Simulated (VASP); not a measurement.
Runs of VASP 6.6.1 on Ba2HN. All rows change the cell; the cell of one of them follows. It takes space group R-3m (No. 166, trigonal). Conventional cell: a = 3.788 Å, b = 3.788 Å, c = 19.900 Å, α = 90.00°, β = 90.00°, γ = 120.00°. Around Ba (site symmetry 3m) lie 3 N at 2.63 Å and 3 H at 2.87 Å. Around H (site symmetry -3m) lie 6 Ba at 2.87 Å. N (site symmetry -3m) is surrounded by 6 Ba at 2.63 Å. 

```csv
cell,further INCAR settings,gap on the mesh (eV),pressure (GPa),largest force (eV/Å)
"strain -0.030 along x and y, -0.015 along z, atoms carried along",ALGO = Fast; EDIFF = 1e-07; NBANDS = 21,(b),(a),0.73
"strain -0.015 along x and y, +0.000 along z, atoms carried along",ALGO = Fast; EDIFF = 1e-06; NBANDS = 21,0.74,3.4,0.36
"strain -0.030 along x and y, +0.015 along z, atoms carried along",ALGO = Fast; EDIFF = 1e-06; NBANDS = 21,0.68,4.3,0.32
"strain -0.030 along x and y, +0.000 along z, atoms carried along",ALGO = Fast; EDIFF = 1e-06; NBANDS = 21,0.65,5.5,0.52
```

Alike in all rows: task single point; level LDA; potentials or basis VASP PAW LDA potentials, release 64 (Ba_sv, H, N); no spin polarisation; k mesh 9 × 9 × 9; cutoff (eV) 520; smearing gaussian 0.05 eV.

**Question.** Estimate the missing entries.

**Answer.** (a) 6.8; (b) 0.60.

Caveats: spin-orbit coupling is left out, which moves the levels of the heavy elements; an odd mesh through Γ misses points on the zone boundary, where band edges often lie.

A k mesh can miss the band edges, and the runs leave out spin-orbit coupling on Ba.

Run times: 4 timed runs behind this (LDA single point; inputs of 4 atoms) took 7.1 to 8.6 min of wall time each, on one MPI rank of AMD EPYC 9R45 (Zen 5). Launch command: `mpirun -np 1 vasp_std > vasp.out`. The hosts were shared with other jobs.
